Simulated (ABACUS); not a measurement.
Crystal: TiTe.

```
Te Ti
1.0
     3.84200    0.00000    0.00000
    -1.92100    3.32727    0.00000
     0.00000    0.00000    6.40300
Te Ti
2 2
Cartesian
  1.9210 1.1091 4.8022
  0.0000 2.2182 1.6007
  0.0000 0.0000 3.2015
  0.0000 0.0000 0.0000
```

| Item | Value |
| --- | --- |
| Program | ABACUS 3.10.1 |
| Task | single point |
| Functional | PBE |
| Potentials or basis | PseudoDojo NC SR 0.4.1 PBE standard |
| Cutoff | 1143 eV |
| Density cutoff | 4572 eV |
| Basis | plane waves |
| k mesh | 8 × 8 × 4 |
| Occupations | fermi-dirac, width 0.05 eV |
| Spin | no spin polarisation |

On this cell: pressure 8.1 GPa; largest force under 0.003 eV/Å; band gap on the k mesh none (metal or under the smearing width).

The same run follows on a disturbed copy (atoms moved at random, drawn with an rms of 0.05 Å):

```
CELL_PARAMETERS angstrom
3.84200 0.00000 0.00000
-1.92100 3.32727 0.00000
0.00000 0.00000 6.40300
ATOMIC_POSITIONS crystal
Te 0.67805 0.33332 0.75643
Te 0.33955 0.66616 0.24633
Ti 0.00562 0.00333 0.49866
Ti 0.98977 0.99807 0.00130
```

Problem. What changes?

Solution. The energy (extrapolated to zero smearing) moves by +10.1 meV/atom; pressure 8.4 GPa; largest force 0.711 eV/Å; band gap on the k mesh none (metal or under the smearing width).

Forces on the atoms (eV/Å):
```
Te  -0.436  0.043 -0.560
Te  -0.252  0.011  0.432
Ti   0.057 -0.108  0.156
Ti   0.630  0.055 -0.028
```

Stress tensor (GPa, compression positive):
```
 6.51 -0.32  0.03
-0.32  6.48 -0.15
 0.03 -0.15 12.14
```

Caveats: there are fewer bands than atomic start orbitals, so a level may be missed at k points of high symmetry.

Time and hardware: of two timed runs behind this (PBE single point; inputs of 4 atoms), the shorter took 40 s of wall time and the longer 3.1 min, on 4 MPI ranks of Intel Xeon Platinum 8488C (Sapphire Rapids). Launch command: `OMP_NUM_THREADS=1 mpirun -np 4 abacus > log`. The hosts were shared with other jobs, which can slow a run.
